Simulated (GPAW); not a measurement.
# TiB2Mo (Amm2) in GPAW: reference runs

How does TiB2Mo come out in PBEsol? The cell is run as given.

Everything below comes from runs of GPAW 26.7.0. Logs are shortened: lines on timing, memory, paths and dates and some standing lists are left out, and cuts for length are marked. The log counts tension as positive stress, the text compression.

### Step 1. The crystal as given

Symmetry: Amm2, No. 38, orthorhombic system. The conventional cell has a = 3.076 Å, b = 3.171 Å, c = 8.426 Å, α = 90.00°, β = 90.00°, γ = 90.00°. Mo (site symmetry mm2) has 7 B at 2.32 to 2.49 Å as nearest neighbours. Ti (site symmetry mm2) is surrounded by 7 B at 2.33 to 2.47 Å. Around B (site symmetry mm2) lie 2 B at 1.84 Å. B (site symmetry mm2) has 2 B at 1.84 Å as nearest neighbours.

The cell comes from a database or a generator and needn't be the stable form of this composition.

### Step 2. Single point, PBEsol

The input, run.py:

```python
from ase import Atoms
from ase.dft.bandgap import bandgap
from ase.io import write
from ase.units import Bohr, GPa
from gpaw import GPAW, PW, setup_paths
from gpaw.elf import elf_from_dft_calculation

setup_paths.insert(0, '.')

atoms = Atoms(['Mo', 'Ti', 'B', 'B'],
              cell=[[3.07636519, 0.0, 0.0],
                    [0.0, 1.58551654, 4.21315444],
                    [0.0, -1.58551654, 4.21315444]],
              scaled_positions=[[0.5, 0.85401908, 0.85401908],
                                [0.0, 0.14729927, 0.14729927],
                                [0.0, 0.43993628, 0.43993628],
                                [0.5, 0.55874537, 0.55874537]],
              pbc=True)

calc = GPAW(mode=PW(800),
            xc='PBEsol',
            kpts={'size': (9, 9, 9), 'gamma': True},
            occupations={'name': 'fermi-dirac', 'width': 0.05},
            nbands=31,
            convergence={'density': 1e-05, 'energy': 1e-05},
            maxiter=150,
            txt='gpaw.txt')
atoms.calc = calc
energy = atoms.get_potential_energy()
forces = atoms.get_forces()
stress = atoms.get_stress()
calc.write('gs.gpw')
write('result.traj', atoms)
print(f'Energy: {energy:.6f} eV')
print('Forces (eV/A):')
print(forces.round(4))
print('Stress (GPa):', (stress / GPa).round(3))
print('Fermi level:', round(calc.get_fermi_level(), 4), 'eV')
print(f'Gap: {bandgap(calc)[0]:.4f} eV, direct: {bandgap(calc, direct=True)[0]:.4f} eV')

# fields on the real-space grid
write('density.cube', atoms, data=calc.get_pseudo_density() * Bohr**3)
write('potential.cube', atoms, data=calc.get_electrostatic_potential())
write('elf.cube', atoms, data=elf_from_dft_calculation(calc).data)
```

Potentials or basis: PAW data sets generated in the run's folder for this functional, pw.

Launch:

```
$ gpaw-setup -f PBEsol B Mo Ti
$ OMP_NUM_THREADS=1 python run.py
```

gpaw.txt:

```text
__  _  _
 | _ |_)|_||  |
 |__||  | ||/\| - 26.7.0

Input parameters:
  mode=PW(ecut=800.0),
  convergence={'density': 1e-05, 'energy': 1e-05},
  kpts=MonkhorstPack(size=(9, 9, 9), gamma=True),
  maxiter=150,
  nbands=31,
  occupations=Occupations(name='fermi-dirac', width=0.05),
  xc=XC(name='PBEsol')

Diagonalizing LCAO Hamiltonian
Converting LCAO to pw mode

           Mo

           B

       B

       Ti

Atoms  # Å, Bohr magnetons
|   | symbol |        x |         y |        z |    initial magnetic moments |
|---|--------|----------|-----------|----------|-----------------------------|
| 0 |     Mo | 1.538183 | -0.000000 | 7.196229 | ( 0.0000,  0.0000,  0.0000) |
| 1 |     Ti | 0.000000 | -0.000000 | 1.241189 | ( 0.0000,  0.0000,  0.0000) |
| 2 |      B | 0.000000 |  0.000000 | 3.707039 | ( 0.0000,  0.0000,  0.0000) |
| 3 |      B | 1.538183 |  0.000000 | 4.708161 | ( 0.0000,  0.0000,  0.0000) |

Unit cell  # Å
| periodic |        x |         y |        z |  lengths |    angles |
|----------|----------|-----------|----------|----------|-----------|
|      yes | 3.076365 |  0.000000 | 0.000000 | 3.076365 | 41.245175 |
|      yes | 0.000000 |  1.585517 | 4.213154 | 4.501614 | 90.000000 |
|      yes | 0.000000 | -1.585517 | 4.213154 | 4.501614 | 90.000000 |

Number of symmetries: 4
Symmetry operations  # r_c * U_cc + t_c -> r_c
|   | kind |            matrix            |
|---|------|------------------------------|
| 0 |  E   |  1, 0, 0,  0, 1, 0,  0, 0, 1 |
| 1 |  σ   |  1, 0, 0,  0, 0, 1,  0, 1, 0 |
| 2 |  σ   | -1, 0, 0,  0, 1, 0,  0, 0, 1 |
| 3 |  C2  | -1, 0, 0,  0, 0, 1,  0, 1, 0 |

BZ-sampling:
  Number of BZ points: 729
  Number of IBZ points: 125

  Monkhorst-Pack size: [9, 9, 9]
  Monkhorst-Pack shift: [0, 0, 0]

K-points  # in reciprocal-cell coordinates
|     |                                coordinates |     weight |
|-----|--------------------------------------------|------------|
|   0 | (  0.00000000,   0.00000000,   0.00000000) | 0.00137174 |
|   1 | (  0.00000000,   0.11111111,  -0.11111111) | 0.00274348 |
|   2 | (  0.00000000,   0.11111111,   0.00000000) | 0.00548697 |
|   3 | (  0.00000000,   0.11111111,   0.11111111) | 0.00274348 |
|   4 | (  0.00000000,   0.22222222,  -0.22222222) | 0.00274348 |
|   5 | (  0.00000000,   0.22222222,  -0.11111111) | 0.00548697 |
|   6 | (  0.00000000,   0.22222222,   0.00000000) | 0.00548697 |
|   7 | (  0.00000000,   0.22222222,   0.11111111) | 0.00548697 |
|   8 | (  0.00000000,   0.22222222,   0.22222222) | 0.00274348 |
|   9 | (  0.00000000,   0.33333333,  -0.33333333) | 0.00274348 |
| ... |                                            |            |
| 124 | (  0.44444444,   0.44444444,   0.44444444) | 0.00548697 |

Plane wave coefficients: 2135
Cutoff: 800.0 eV

Spin-components: 1 (collinear spins)
Bands:           31
Projectors:      22
Spin-degeneracy: 2
Datatype:        complex128

Parallelization:
  kpt:    1
  domain: 1
  band:   1

Density:
  Valence electrons: 32.0
  Components: 1
  Grid points: [21 30 30]
  Charge: 0.0  # |e|

Potential:
  Grid points: [21 30 30]

species:
  Mo:
    name:    Molybdenum
    Z:       42.0
    valence: 14
    core:    28
    charge:  0.0  # [|e|]
    compensation charges:
      type: gauss
      rc: 0.38  # [Å]
      lmax: 2
    cutoffs:
      filter: 2.16  # [Å]
      core: 1.42  # [Å]
    projectors
    | kind |    occ | energy [eV] | rcut [Å] |
    |------|--------|-------------|----------|
    |   4s |  2.000 |     -64.262 |    1.238 |
    |   5s |  1.000 |      -4.116 |    1.238 |
    |   4p |  6.000 |     -38.461 |    1.296 |
    |   5p |  0.000 |      -1.012 |    1.296 |
    |   4d |  5.000 |      -3.770 |    1.296 |
    |    d |        |      23.442 |    1.296 |

    Using partial waves for Mo as LCAO basis

  Ti:
    name:    Titanium
    Z:       22.0
    valence: 12
    core:    10
    charge:  0.0  # [|e|]
    compensation charges:
      type: gauss
      rc: 0.38  # [Å]
      lmax: 2
    cutoffs:
      filter: 2.23  # [Å]
      core: 1.02  # [Å]
    projectors
    | kind |    occ | energy [eV] | rcut [Å] |
    |------|--------|-------------|----------|
    |   3s |  2.000 |     -62.441 |    1.270 |
    |   4s |  2.000 |      -4.477 |    1.270 |
    |   3p |  6.000 |     -38.776 |    1.058 |
    |   4p |  0.000 |      -1.449 |    1.058 |
    |   3d |  2.000 |      -4.275 |    1.058 |
    |    d |        |      22.937 |    1.058 |

    Using partial waves for Ti as LCAO basis

  B:
    name:    Boron
    Z:       5.0
    valence: 3
    core:    2
    charge:  0.0  # [|e|]
    compensation charges:
      type: gauss
      rc: 0.20  # [Å]
      lmax: 2
    cutoffs:
      filter: 1.14  # [Å]
      core: 1.42  # [Å]
    projectors
    | kind |    occ | energy [eV] | rcut [Å] |
    |------|--------|-------------|----------|
    |   2s |  2.000 |      -9.361 |    0.635 |
    |   2p |  1.000 |      -3.555 |    0.635 |
    |    s |        |      17.850 |    0.635 |
    |    p |        |      23.657 |    0.635 |
    |    d |        |       0.000 |    0.635 |

    Using partial waves for B as LCAO basis

Reference energy: -134604.173573  # eV

eigensolver:
  PPCG
  Converge bands: occupied
  niter=2

density mixing:
  MSR1-Mixer
  Pratt-step length: 0.05
  Maximum mixing coefficient: 0.75
  Old densities: 10
  SVD Regularization: 0.005
  Good broyden scale: 1.0
  Trust region scale: 1.0
  Backstep threshold: 4.0
  History deletion threshold: 6.0
  Fourier metric: weight=20.0, sigma=0.015

occupation numbers:
  Fermi-Dirac:
    width: 0.0500  # eV

poisson solver:
  ecut: 6400.0  # eV

xc functional:
  name: PBEsol with 2 nearest neighbor stencil

convergence criteria:
- Maximum integral of absolute [dens]ity change: 1e-05 electrons / valence electron
- Maximum [total energy] change in last 3 cyles: 1e-05 eV / valence electron
- Maximum integral of absolute [eigenst]ate change: 4e-08 eV^2 / valence electron
maximum number of iterations: 150

SCF iterations
|iter     | |      energy | eigst |  dens |
|---------|-|-------------|-------|-------|
|iter:   1| |  -41.603716 | +0.42 |       |
|iter:   2| |  -39.983722 | -1.70 | -0.89 |
|iter:   3| |  -36.997394 | -0.91 | -0.96 |
|iter:   4| |  -36.991949 | -2.35 | -1.64 |
|iter:   5| |  -36.970243 | -3.27 | -1.77 |
|iter:   6| |  -36.975450 | -3.34 | -1.99 |
|iter:   7| |  -36.976143 | -4.27 | -2.50 |
|iter:   8| |  -36.976192 | -5.81 | -3.44 |
|iter:   9| |  -36.976188c| -7.02 | -3.94 |
|iter:  10| |  -36.976189c| -8.21c| -4.58 |
|iter:  11| |  -36.976189c| -8.32c| -5.18c|

Converged in 11 steps
Energy contributions relative to reference atoms: (reference = -134604.173573)

Energy contributions:
  Kinetic:           6.153461
  Coulomb:         -10.413910
  Zero:             -0.190627
  External:          0.000000
  Xc:              -32.522458
  Entropy:          -0.005307
  Spinorbit:         0.000000
  ----------------------------
  Free energy:     -36.978842
  Extrapolated:    -36.976189

dipole moment: (-14.563568, 0.000000, 3.673466)  # |e|*Ang

Fermi level: 12.053
Eigenvalues  # (at kpt = [0.000, 0.000, 0.000])
| band index |      eig [eV] | occ [0-2] |
|------------|---------------|-----------|
|          0 |       -48.839 |     2.000 |
|        ... |               |           |
|          7 |       -20.511 |     2.000 |
|          8 |         0.141 |     2.000 |
|          9 |         5.306 |     2.000 |
|         10 |         8.274 |     2.000 |
|         11 |         8.888 |     2.000 |
|         12 |         9.200 |     2.000 |
[... 8 lines left out ...]
|         21 |        17.105 |     0.000 |
|         22 |        17.425 |     0.000 |
|        ... |               |           |
|         30 |        27.668 |     0.000 |

No gap
No difference between direct/indirect transitions

Forces  # eV/Ang
|       x |       y |        z |
|---------|---------|----------|
| 0.00000 | 0.00000 |  0.03719 |  # Mo   0
| 0.00000 | 0.00000 | -0.03042 |  # Ti   1
| 0.00000 | 0.00000 |  0.00643 |  # B    2
| 0.00000 | 0.00000 | -0.01316 |  # B    3

Stress tensor  # eV/Ang^3
|        x |        y |        z |
|----------|----------|----------|
| 0.026730 | 0.000000 | 0.000000 |
| 0.000000 | 0.031438 | 0.000000 |
| 0.000000 | 0.000000 | 0.030286 |

# Writing to gs.gpw (mode='')
```

It took 3.1 min on 1 thread of Arm Neoverse V2, shared host; peak memory 0.37 GiB.

Results:

```
Free energy            : -36.9788 eV
Pressure               : -4.7 GPa
Largest force          : 0.037 eV/Å
Band gap on the k mesh : none (metal or under the smearing width)
```

Forces in eV/Å, atoms in the order of the input:
```
Mo   0.000  0.000  0.037
Ti   0.000  0.000 -0.030
B    0.000  0.000  0.006
B    0.000  0.000 -0.013
```

Levels at points of the mesh, in eV from the Fermi level:
```tsv
k point	band 13	band 14	band 15	band 16	band 17	band 18	band 19	band 20
(0.00, 0.00, 0.00)	-2.85	-2.80	-0.67	0.26	0.61	0.70	2.18	2.27
```
